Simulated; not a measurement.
**NaFeAs: a trial structure relaxed**

Where does NaFeAs go from the start given, structure listed in a database for this formula (P4/nmm, No. 129)?

Computed with an electronic-structure code (DFT PBE, scalar-relativistic, plane waves, PAW, unless a step's input says otherwise).

## 1. The system as given

Symmetry: P4/nmm, No. 129, tetragonal system. The conventional cell has a = 3.877 Å, b = 3.877 Å, c = 7.322 Å, α = 90.00°, β = 90.00°, γ = 90.00°. Around Na (site symmetry 4mm) lie 5 As at 2.94 to 3.14 Å and 4 Fe at 3.26 Å. Fe (site symmetry -4m2) has 4 As at 2.49 Å and 4 Fe at 2.74 Å in its first shell of neighbours. As (site symmetry 4mm) has 4 Fe at 2.49 Å and 5 Na at 2.94 to 3.14 Å in its first shell of neighbours.

As a file:

```cif
data_structure
_symmetry_space_group_name_H-M 'P4/nmm:1'
_symmetry_Int_Tables_number 129
_cell_length_a 3.8768
_cell_length_b 3.8768
_cell_length_c 7.3222
_cell_angle_alpha 90.000
_cell_angle_beta 90.000
_cell_angle_gamma 90.000
_cell_volume 110.05
loop_
_atom_site_label
_atom_site_type_symbol
_atom_site_symmetry_multiplicity
_atom_site_Wyckoff_symbol
_atom_site_fract_x
_atom_site_fract_y
_atom_site_fract_z
_atom_site_occupancy
Na1 Na 2 c 0.00000 0.50000 0.35718 1
Fe1 Fe 2 a 0.00000 0.00000 0.00000 1
As1 As 2 c 0.50000 0.00000 0.21372 1
```

## 2. Quick check of gap, pressure and forces

File input.yaml:

```yaml
crystal:
  lattice:
    - [3.87676772, 0.0, 0.0]
    - [0.0, 3.87676772, 0.0]
    - [0.0, 0.0, 7.32216623]
  atoms:
    - { symbol: Na, position: [0.0, 0.5, 0.3571843] }
    - { symbol: Na, position: [0.5, 0.0, 0.6428157] }
    - { symbol: Fe, position: [0.0, 0.0, 0.0], spin: 4.0 }
    - { symbol: Fe, position: [0.5, 0.5, 0.0], spin: 4.0 }
    - { symbol: As, position: [0.5, 0.0, 0.21371917] }
    - { symbol: As, position: [0.0, 0.5, 0.78628083] }
basis:
  ecutwfc: 420
kpoints:
  mp_grid: { grid: [6, 6, 4] }
hamiltonian:
  xc: pbe
scf:
  occupations: { method: gaussian, width: 0.1 }
  lower_state_search: "off"
output:
  forces: true
  stress: true
  eigenvalues: true
  populations: true
magnetization:
  spin_polarized: true
```

The run is started by

```sh
dft run input.yaml --threads 1 --pin off --max-ram 2560MiB --backend cpu --events-out ev --progress --plain --runs-dir out
```

What it wrote (excerpt; [...] marks lines left out):

```text
Warning: RAYON_NUM_THREADS=1 ignored (pool sized by the plan → 1); use --threads N
[...]
Pseudopotentials: kind: paw
Pseudopotential: Na, paw, valence charge 9, recommended cutoff 420 eV (normal), Na.paw
Pseudopotential: Fe, paw, valence charge 16, recommended cutoff 420 eV (normal), Fe.paw
Pseudopotential: As, paw, valence charge 15, recommended cutoff 420 eV (normal), As.paw
Functional definition: PBE
[...]
Crystal: 6 atoms, lattice volume = 110.047 Å³
Basis set: ecut = 420 eV, 2153 PW (Γ), exchange–correlation on 54×54×100 points (8 copies of the dense FFT grid, shifted against one another)
Bands: 53, of which v1, the nominal top of the filled ones, is band 40 counted from 1 (39 counted from 0)
Symmetry: 16 space group operations
Space group: P4/nmm (ITA 129), of the structure as read, at distance tolerance 4.8e-5 Å
Magnetic group: BNS 129.411 (UNI 1071), of the structure as read, at distance tolerance 4.8e-5 Å
k-points: 30 of 144
[...]
Starting moments: Σ|m| = 8 μB on 2 of 6 sites
[...]
SCF iter   1: F=—  HF=-21648.975724 eV  |F-HF|=—  |Δ(HF+E_count)|=         —  Δρ=1.11e-1 (↑3.52e-2 ↓1.11e-1)  dr2=1.49e1  dr2_m=4.33e0  M=4.624 μB ∫|m|=5.128 μB  β_m=0.30  ethr=3.10e-3  ⟨swp⟩=6.4  Hψ=10774  notcnv=0  defer=7
[...]
spin=Collinear: Kerker preconditioning applied to the charge; magnetization (m = ρ↑ − ρ↓) channel mixes plain (no charge-response kernel on spin).
[...]
SCF converged after 14 iterations
Magnetization: 4.5849 μB (42.2924 up, 37.7076 down)
Absolute magnetization: 5.0764 μB (∫|ρ↑−ρ↓|, with the PAW one-centre terms)
Spin contamination: 0.1790 ħ² per cell (⟨S²⟩ above its minimum at these occupations)
Per-site moments (μB) at R_I (Å): [(0.006750865702802816, 1.210964188891388), (0.006750865702803393, 1.210964188891388), (2.3011463954497247, 1.027630495982668), (2.3011463954497238, 1.027630495982668), (-0.06173675300583607, 1.027630495982668), (-0.061736753005836004, 1.027630495982668)]
Free energy (F): -21647.546887 eV
[...]
E sigma→0 (E₀):  -21647.537567 eV
Entropy (-TS):   -0.018640 eV (-3.107 meV/atom)
Fermi energy:    9.477660 eV
[...]
--- Forces (eV/Å), atoms counted from 1 ---
  atom   1  Na     0.00000000     0.00000000    -0.03255159
  atom   2  Na     0.00000000     0.00000000     0.03255159
  atom   3  Fe     0.00000000     0.00000000    -0.00000000
  atom   4  Fe     0.00000000     0.00000000     0.00000000
  atom   5  As     0.00000000     0.00000000    -0.46191851
  atom   6  As     0.00000000     0.00000000     0.46191851
[...]
--- Stress (GPa, compression-positive) ---
       -2.174570       0.000000       0.000000
        0.000000      -2.174570       0.000000
        0.000000       0.000000      -1.554452
  P = ⅓ Tr σ = -1.9679 GPa (-19.679 kbar)
--- Band table (eV; the first three rows and the last of 60) ---
[...]
--- Löwdin populations: 6 sites ---
  site symbol       q [e]    m [muB]
     0     Na      8.4197     0.0098
     1     Na      8.4197     0.0098
     2     Fe     15.4824     2.3569
     3     Fe     15.4824     2.3569
     4     As     15.8218    -0.0524
     5     As     15.8218    -0.0524
  spilling = 0.006902 (of n_electrons = 80.000000)
```

It took 36 s on 1 thread of Arm Neoverse V1, shared host; peak memory 0.53 GiB.

Per atom:

```tsv
atom	moment in the atom's sphere (μB)	Löwdin electrons
Na1	0.01	8.42
Na2	0.01	8.42
Fe3	2.30	15.48
Fe4	2.30	15.48
As5	-0.06	15.82
As6	-0.06	15.82
```

The Löwdin counts miss 0.55 of the 80 electrons, which the atomic orbitals do not span, so they are no charges.

Read-out: pressure -2.0 GPa, largest force 0.46 eV/Å, gap on this mesh none (metal). With stress or forces this large, a rough relaxation on a coarse mesh goes ahead of the careful one.

## 3. A loose first relaxation

Edit input.yaml of step 2 so:

```diff
@@ -8,4 +8,4 @@
     - { symbol: Na, position: [0.5, 0.0, 0.6428157] }
-    - { symbol: Fe, position: [0.0, 0.0, 0.0], spin: 4.0 }
-    - { symbol: Fe, position: [0.5, 0.5, 0.0], spin: 4.0 }
+    - { symbol: Fe, position: [0.0, 0.0, 0.0], spin: 2.53 }
+    - { symbol: Fe, position: [0.5, 0.5, 0.0], spin: 2.53 }
     - { symbol: As, position: [0.5, 0.0, 0.21371917] }
@@ -15,3 +15,3 @@
 kpoints:
-  mp_grid: { grid: [6, 6, 4] }
+  mp_grid: { grid: [4, 4, 4] }
 hamiltonian:
@@ -28 +28,6 @@
   spin_polarized: true
+relax:
+  adjacent_minimum: "off"
+  f_tol: 0.04
+  max_steps: 70
+  cell: { stress_tol: 0.4 }
```

The run is started by

```sh
dft run input.yaml --threads 1 --pin off --max-ram 2560MiB --backend cpu --events-out ev --progress --plain --runs-dir out
```

What it wrote:

```text
Warning: RAYON_NUM_THREADS=1 ignored (pool sized by the plan → 1); use --threads N
Engine: dft, aarch64-unknown-linux-gnu
[... 5 set-up lines as earlier in the session ...]
  parameter kappa = 0.804
  parameter beta = 0.06672455060314922
  exchange = pbe_x(kappa = kappa, mu = beta*pi^2/3)
  correlation = pbe_c(beta = beta)
Crystal: 6 atoms, lattice volume = 110.047 Å³
Basis set: ecut = 420 eV, 2153 PW (Γ), exchange–correlation on 54×54×100 points (8 copies of the dense FFT grid, shifted against one another)
Bands: 52, of which v1, the nominal top of the filled ones, is band 40 counted from 1 (39 counted from 0)
[... 2 set-up lines as earlier in the session ...]
Magnetic group: BNS 129.411 (UNI 1071), of the structure as read, at distance tolerance 4.8e-5 Å
k-points: 18 of 64
Non-local potential: Na, projectors of the file, l = 0: 3, l = 1: 2, l = 2: 1
Non-local potential: Fe, projectors of the file, l = 0: 3, l = 1: 2, l = 2: 3, l = 3: 1
Non-local potential: As, projectors of the file, l = 0: 2, l = 1: 2, l = 2: 3, l = 3: 1
PAW form: soft (Blöchl's): semilocal exchange-correlation on the pseudo side does not see the compensation charge
PAW one-centre angular grid: Na, 110 points (default); XC on 64 Gauss nodes
PAW one-centre angular grid: Fe, 590 points (default); XC on 64 Gauss nodes
PAW one-centre angular grid: As, 590 points (default); XC on 64 Gauss nodes
Initial density: superposition of atomic densities (chi_scale 0.1, normalization cell, long waves kept (reshape's long-wave potential 0.17 eV rms))
Starting moments: Σ|m| = 5.06 μB on 2 of 6 sites
Initial wavefunctions: pseudopotential atomic-orbital guess
Functional: x = pbe(κ = 0.804, μ = 0.2195149727645171), c = pbe(β = 0.06672455060314922)
SCF iter   1: F=—  HF=-21650.489311 eV  |F-HF|=—  |Δ(HF+E_count)|=         —  Δρ=1.23e-1 (↑3.80e-2 ↓1.23e-1)  dr2=3.75e1  dr2_m=2.62e0  M=2.276 μB ∫|m|=3.167 μB  β_m=0.30  ethr=3.10e-3  ⟨swp⟩=5.9  Hψ=6136  notcnv=0  defer=25
preconditioner: auto → Kerker (q_TF=auto, 2.587 Å⁻¹)  [metal: Δε(μ)=0.036 eV  Ē_g=7.981 eV  σ=0.100 eV  W_gap=0.20  n_scr=38 (ndim 8)  ℏωp=18.7 eV  f_vac=0.010  D(μ)=8.75/eV (n_scr^D=108)]
spin=Collinear: Kerker preconditioning applied to the charge; magnetization (m = ρ↑ − ρ↓) channel mixes plain (no charge-response kernel on spin).
SCF iter   2: F=—  HF=-21648.717501 eV  |F-HF|=—  |Δ(HF+E_count)|=    1.77e0  Δρ=5.23e-2 (↑5.13e-2 ↓5.23e-2)  dr2=7.92e0  dr2_m=1.10e-1  M=4.290 μB ∫|m|=4.570 μB  β_m=1.00  ethr=3.10e-3  ⟨swp⟩=3.2  Hψ=4091  notcnv=0  defer=180
SCF iter   3: F=—  HF=-21647.853677 eV  |F-HF|=—  |Δ(HF+E_count)|=   8.64e-1  Δρ=1.79e-2 (↑1.52e-2 ↓1.79e-2)  dr2=1.02e0  dr2_m=1.13e-2  M=4.190 μB ∫|m|=4.638 μB  β_m=1.00  ethr=3.10e-3  ⟨swp⟩=2.5  Hψ=3339  notcnv=0  defer=178
SCF iter   4: F=—  HF=-21647.615495 eV  |F-HF|=—  |Δ(HF+E_count)|=   2.38e-1  Δρ=1.40e-2 (↑1.40e-2 ↓8.91e-3)  dr2=5.81e-1  dr2_m=7.85e-3  M=4.217 μB ∫|m|=4.686 μB  β_m=1.00  ethr=1.28e-3  ⟨swp⟩=2.7  Hψ=3529  notcnv=0  defer=174
SCF iter   5: F=—  HF=-21647.556818 eV  |F-HF|=—  |Δ(HF+E_count)|=   5.87e-2  Δρ=1.06e-2 (↑3.26e-3 ↓1.06e-2)  dr2=1.37e-1  dr2_m=3.30e-2  M=4.425 μB ∫|m|=4.879 μB  β_m=1.00  ethr=7.27e-4  ⟨swp⟩=2.1  Hψ=2393  notcnv=0  defer=174
SCF iter   6: F=—  HF=-21647.545097 eV  |F-HF|=—  |Δ(HF+E_count)|=   1.17e-2  Δρ=3.16e-3 (↑1.02e-3 ↓3.16e-3)  dr2=2.12e-2  dr2_m=2.15e-3  M=4.472 μB ∫|m|=4.934 μB  β_m=1.00  ethr=1.71e-4  ⟨swp⟩=2.9  Hψ=3125  notcnv=0  defer=174
SCF iter   7: F=—  HF=-21647.557599 eV  |F-HF|=—  |Δ(HF+E_count)|=   1.25e-2  Δρ=1.34e-3 (↑1.34e-3 ↓8.83e-4)  dr2=2.81e-3  dr2_m=4.59e-4  M=4.484 μB ∫|m|=4.954 μB  β_m=0.30  ethr=2.65e-5  ⟨swp⟩=2.0  Hψ=1987  notcnv=0  defer=174
Mixer restart at iter 7: flushing history
spin-set hold released at iteration 7 (site moments contracting): the magnetisation degrees of freedom join the quasi-Newton model from the next iteration; the mixer history was flushed
SCF iter   8: F=—  HF=-21647.570374 eV  |F-HF|=—  |Δ(HF+E_count)|=   1.28e-2  Δρ=1.63e-3 (↑1.63e-3 ↓1.04e-3)  dr2=2.08e-3  dr2_m=1.34e-3  M=4.506 μB ∫|m|=4.977 μB  β_m=0.59  ethr=3.51e-6  ⟨swp⟩=2.5  Hψ=3097  notcnv=0  defer=174
SCF iter   9: F=—  HF=-21647.585911 eV  |F-HF|=—  |Δ(HF+E_count)|=   1.55e-2  Δρ=1.46e-3 (↑1.11e-3 ↓1.46e-3)  dr2=5.60e-4  dr2_m=1.60e-3  M=4.571 μB ∫|m|=5.056 μB  β_m=0.82  ethr=2.60e-6  ⟨swp⟩=2.0  Hψ=3225  notcnv=0  defer=174
SCF iter  10: F=—  HF=-21647.586795 eV  |F-HF|=—  |Δ(HF+E_count)|=   8.84e-4  Δρ=1.05e-3 (↑1.05e-3 ↓5.71e-4)  dr2=2.44e-3  dr2_m=6.87e-5  M=4.585 μB ∫|m|=5.080 μB  β_m=0.68  ethr=7.00e-7  ⟨swp⟩=2.0  Hψ=3045  notcnv=0  defer=174
SCF iter  11: F=—  HF=-21647.586524 eV  |F-HF|=—  |Δ(HF+E_count)|=   2.71e-4  Δρ=6.90e-4 (↑3.64e-4 ↓6.90e-4)  dr2=1.16e-3  dr2_m=3.61e-5  M=4.592 μB ∫|m|=5.089 μB  β_m=0.56  ethr=7.00e-7  ⟨swp⟩=2.0  Hψ=3181  notcnv=0  defer=174
SCF iter  12: F=—  HF=-21647.586420 eV  |F-HF|=—  |Δ(HF+E_count)|=   1.04e-4  Δρ=2.22e-4 (↑7.41e-5 ↓2.22e-4)  dr2=8.29e-5  dr2_m=8.58e-6  M=4.591 μB ∫|m|=5.089 μB  β_m=0.70  ethr=7.00e-7  ⟨swp⟩=2.0  Hψ=1988  notcnv=0  defer=174
SCF iter  13: F=—  HF=-21647.586480 eV  |F-HF|=—  |Δ(HF+E_count)|=   5.98e-5  Δρ=4.00e-5 (↑3.42e-5 ↓4.00e-5)  dr2=7.17e-6  dr2_m=5.21e-7  M=4.592 μB ∫|m|=5.090 μB  β_m=0.85  ethr=1.04e-7  ⟨swp⟩=2.0  Hψ=2042  notcnv=0  defer=174
SCF iter  14: F=—  HF=-21647.586482 eV  |F-HF|=—  |Δ(HF+E_count)|=   2.74e-6  Δρ=3.32e-5 (↑2.30e-5 ↓3.32e-5)  dr2=5.56e-6  dr2_m=4.75e-8  M=4.593 μB ∫|m|=5.091 μB  β_m=0.76  ethr=8.97e-9  ⟨swp⟩=2.0  Hψ=2333  notcnv=0  defer=174
SCF iter  15: F=—  HF=-21647.586482 eV  |F-HF|=—  |Δ(HF+E_count)|=   2.85e-7  Δρ=4.68e-6 (↑4.42e-6 ↓4.68e-6)  dr2=5.35e-7  dr2_m=1.98e-9  M=4.593 μB ∫|m|=5.091 μB  β_m=0.88  ethr=6.95e-9  ⟨swp⟩=1.8  Hψ=1846  notcnv=0  defer=174
SCF iter  16: F=—  HF=-21647.586482 eV  |F-HF|=—  |Δ(HF+E_count)|=   5.95e-8  Δρ=5.63e-6 (↑2.34e-6 ↓5.63e-6)  dr2=1.26e-7  dr2_m=4.08e-9  M=4.593 μB ∫|m|=5.091 μB  β_m=0.88  ethr=6.69e-10  ⟨swp⟩=2.0  Hψ=2085  notcnv=0  defer=174
SCF iter  17: F=—  HF=-21647.586482 eV  |F-HF|=—  |Δ(HF+E_count)|=   3.35e-9  Δρ=5.26e-6 (↑5.26e-6 ↓5.00e-6)  dr2=1.35e-7  dr2_m=2.72e-10  M=4.593 μB ∫|m|=5.091 μB  β_m=0.87  ethr=1.25e-10  ⟨swp⟩=8.9  Hψ=7081  notcnv=0
SCF iter  18: F=-21647.586482 eV  HF=-21647.586482 eV  |F-HF|=5.06e-10  |Δ(HF+E_count)|=   1.24e-8  Δρ=7.68e-7 (↑3.67e-7 ↓7.68e-7)  dr2=1.35e-9  dr2_m=7.81e-11  M=4.593 μB ∫|m|=5.091 μB  ethr=1.25e-10  ⟨swp⟩=2.0  Hψ=5232  notcnv=0
SCF 1 converged in 18 iterations: F = -21647.586482 eV  dr2 = 1.35e-9
relax step   1: F+E_penalty+E_count = -21647.58648211 eV  Δ(F+E_penalty+E_count) = +0.000e0 eV  max|allowed force component| = 4.108e-1 eV/Å  Δτ_max = 0.0000 Å  P = -1.973 GPa  Ω = 110.047 Å³  (18 SCF iters, dr2 threshold 1.00e-7 eV, accepted)
[... 23 lines left out ...]
relax step   2: F+E_penalty+E_count = -21647.62240371 eV  Δ(F+E_penalty+E_count) = -3.592e-2 eV  max|allowed force component| = 2.260e-1 eV/Å  Δτ_max = 0.0273 Å  P = -0.873 GPa  Ω = 108.635 Å³  energy of the carried Pulay correction = +2.470e-4 eV  (12 SCF iters, dr2 threshold 6.00e-7 eV, accepted)
[... 34 lines left out ...]
relax step   3: F+E_penalty+E_count = -21647.67534000 eV  Δ(F+E_penalty+E_count) = -5.294e-2 eV  max|allowed force component| = 2.057e-1 eV/Å  Δτ_max = 0.0391 Å  P = -1.253 GPa  Ω = 107.963 Å³  energy of the carried Pulay correction = +3.658e-4 eV  (26 SCF iters, dr2 threshold 6.00e-7 eV, accepted)
[... 15 lines left out ...]
relax step   4: F+E_penalty+E_count = -21647.68692606 eV  Δ(F+E_penalty+E_count) = -1.159e-2 eV  max|allowed force component| = 9.157e-2 eV/Å  Δτ_max = 0.0309 Å  P = +0.562 GPa  Ω = 106.391 Å³  energy of the carried Pulay correction = +6.462e-4 eV  (9 SCF iters, dr2 threshold 6.00e-7 eV, accepted)
[... 12 lines left out ...]
relax step   5: F+E_penalty+E_count = -21647.68835284 eV  Δ(F+E_penalty+E_count) = -1.427e-3 eV  max|allowed force component| = 6.517e-3 eV/Å  Δτ_max = 0.0056 Å  P = -0.005 GPa  Ω = 107.023 Å³  energy of the carried Pulay correction = +5.329e-4 eV  (7 SCF iters, dr2 threshold 6.00e-7 eV, accepted)
[... 13 lines left out ...]
relax step   6: F+E_penalty+E_count = -21647.68792472 eV  Δ(F+E_penalty+E_count) = +4.281e-4 eV  max|allowed force component| = 6.830e-3 eV/Å  Δτ_max = 0.0000 Å  P = +0.003 GPa  Ω = 107.023 Å³  stress off target by 8.12e-2 GPa  SCF on the basis re-selected at this cell (its energy is not comparable with the rows above)  (7 SCF iters)
basis re-selected at this cell: Δ(F+E_penalty+E_count) = +4.281e-4 eV, ΔP = +0.008 GPa vs the last step (what re-selecting the basis moved, of the pressure what is left beyond the Pulay correction that the steps carried, after the strain that the cell walked since its last selection, with what the two solves' SCF thresholds leave and, on support functions, any second-order correction that the steps lacked; it is no measure of the basis error at this ecutwfc). The dense FFT grid was sized anew with the basis: this SCF ran on 27×27×54 points, the steps before it on 27×27×50, so part of this shift can come from that change (see relax.cell in the input reference). This SCF's stress stands 8.12e-2 GPa from its target on what of the cell is left free (relax.cell.stress_tol is 4.00e-1 GPa) and its largest allowed force component is 6.83e-3 eV/Å (relax.f_tol is 4.00e-2 eV/Å): within both
SCF converged after 7 iterations
Magnetization: 3.3607 μB (41.6803 up, 38.3197 down)
Absolute magnetization: 3.7597 μB (∫|ρ↑−ρ↓|, with the PAW one-centre terms)
Spin contamination: 0.1119 ħ² per cell (⟨S²⟩ above its minimum at these occupations)
Per-site moments (μB) at R_I (Å): [(0.01669442828238419, 1.2002009577917447), (0.016694428282384016, 1.2002009577917452), (1.6456361882245591, 0.9974998875057491), (1.645636188224559, 0.9974998875057491), (-0.05375622058043886, 0.9974998875057495), (-0.05375622058043824, 0.9974998875057491)]
Free energy (F): -21647.687925 eV
Harris-Foulkes:  -21647.687925 eV  (|F-HF|=1.71e-10)
Internal energy: -21647.676494 eV  (E = F + TS)
E sigma→0 (E₀):  -21647.682209 eV
Entropy (-TS):   -0.011431 eV (-1.905 meV/atom)
Fermi energy:    9.991560 eV
--- Per-component energies (eV) ---
  E_band       = -1504.380454
  E_kinetic    = 1152.516855
  E_local      = -14086.081465  (includes V_loc(G=0)·N_el)
  E_nonlocal   = -670.883680
  E_hartree    = 6440.089083
  E_xc         = -473.248083
  E_vxc        = -563.878146  (∫ρ·V_xc dr)
  E_paw        = -6931.079329  (= ΣΔE_a)
  E_vpaw       = -216.235442  (= ΣTr[D̂ρ^β])
  E_aug_tail   = 0.001664  (compensation charges beyond the density's cutoff)
  E_ewald      = -7078.991539
  E_smearing   = -0.011431  (= −TS)
  E_closure    = 0.000000  (closes the sum)
  Σ components = -21647.687925   (vs F -21647.687925, Δ=0.00e0)
--- Forces (eV/Å), atoms counted from 1 ---
  atom   1  Na     0.00000000     0.00000000     0.00060243
  atom   2  Na     0.00000000     0.00000000    -0.00060243
  atom   3  Fe     0.00000000     0.00000000     0.00000000
  atom   4  Fe     0.00000000     0.00000000     0.00000000
  atom   5  As     0.00000000     0.00000000    -0.00682986
  atom   6  As     0.00000000     0.00000000     0.00682986
  max |Σ_I F_I| component: 4.34e-19 eV/Å
--- Stress (GPa, compression-positive) ---
       -0.036037       0.000000       0.000000
        0.000000      -0.036037       0.000000
        0.000000       0.000000       0.081201
  P = ⅓ Tr σ = 0.0030 GPa (0.030 kbar)
--- Band table (eV; the first three rows and the last of 36) ---
  k-point 0 ↑: bands = ["-77.9999", "-77.9754", "-44.2169", "-44.2169", "-44.1051", "-44.1051", "-43.8581", "-43.8320", "-42.4591", "-42.4549", "-25.4640", "-25.4624", "-25.4544", "-25.4540", "-25.4468", "-25.4468", "-25.4466", "-25.4466", "-25.4285", "-25.4285", "-14.3995", "-14.3995", "-14.3834", "-14.3786", "-14.3786", "-14.3541", "-2.3345", "-1.2329", "4.4601", "5.2599", "6.1268", "6.1268", "6.7428", "7.5947", "7.5947", "8.0449", "8.5229", "8.6726", "9.3600", "9.3600", "9.7594", "9.9686", "11.1581", "11.9519", "11.9519", "14.0826", "14.5739", "14.9819", "15.2900", "16.1763", "16.1763", "18.3454"]
[... 3 lines left out ...]
--- Relaxed structure (5 steps of the walk, 5 accepted, 1 SCFs on fresh bases) ---
  F+E_penalty+E_count = -21647.68792472 eV   max|allowed force component| = 6.830e-3 eV/Å   (the final SCF, on the basis selected at the relaxed cell)
  cell:  # Å, volume = 107.0232 Å³
    - [3.771909698747588, 1.0127383152983793e-33, 0.0]
    - [1.0127383152983793e-33, 3.771909698747588, 0.0]
    - [0.0, 0.0, 7.5223833643619855]
  atoms:
    - { symbol: Na, position: [3.541551882712311e-35, 0.5, 0.35577600447343916] }
    - { symbol: Na, position: [0.5, 3.50920894314416e-36, 0.6442239955265607] }
    - { symbol: Fe, position: [-2.5130464044451745e-35, 9.864596568285435e-37, 2.6302734517230923e-34] }
    - { symbol: Fe, position: [0.5, 0.5, 0.0] }
    - { symbol: As, position: [0.5, -1.1481743546692762e-36, 0.2012036603844441] }
    - { symbol: As, position: [-1.4263236349553694e-35, 0.5, 0.7987963396155561] }
--- Löwdin populations: 6 sites ---
  site symbol       q [e]    m [muB]
     0     Na      8.4339     0.0359
     1     Na      8.4339     0.0359
     2     Fe     15.5615     1.7002
     3     Fe     15.5615     1.7002
     4     As     15.7194    -0.0485
     5     As     15.7194    -0.0485
  spilling = 0.007131 (of n_electrons = 80.000000)
```

It took 2.1 min on 1 thread of Arm Neoverse V1, shared host; peak memory 0.49 GiB.

The steps of the relaxation:

```
step  E - E(step 1) (eV/cell)  largest force component (eV/Å)  pressure (GPa)  volume (Å³)
   1                   0.0000                          0.4108           -1.97       110.05
   2                  -0.0359                          0.2260           -0.87       108.64
   3                  -0.0889                          0.2057           -1.25       107.96
   4                  -0.1004                          0.0916            0.56       106.39
   5                  -0.1019                          0.0065           -0.01       107.02
   6                  -0.1014                          0.0068            0.00       107.02
```

Step 1 is the start. Step 6 repeats the geometry before it on a plane-wave basis chosen anew for that cell, so its energy need not be comparable with the rows above.

|  | before | after | change |
| --- | --- | --- | --- |
| a (Å) | 3.877 | 3.772 | -2.7 % |
| b (Å) | 3.877 | 3.772 | -2.7 % |
| c (Å) | 7.322 | 7.522 | +2.7 % |
| volume (Å³/atom) | 18.34 | 17.84 | -2.7 % |
| shortest distance (Å) | 2.491 | 2.418 | -2.9 % |
| space group (0.01 Å) | P4/nmm | P4/nmm | same |

The run keeps the 16 symmetry operations of the start, so it could not have lowered the symmetry.

By site:

```tsv
atom	moment in the atom's sphere (μB)	Löwdin electrons
Na1	0.02	8.43
Na2	0.02	8.43
Fe3	1.65	15.56
Fe4	1.65	15.56
As5	-0.05	15.72
As6	-0.05	15.72
```

The Löwdin counts miss 0.57 of the 80 electrons, which the atomic orbitals do not span, so they are no charges.

[end of part 1 of 2]
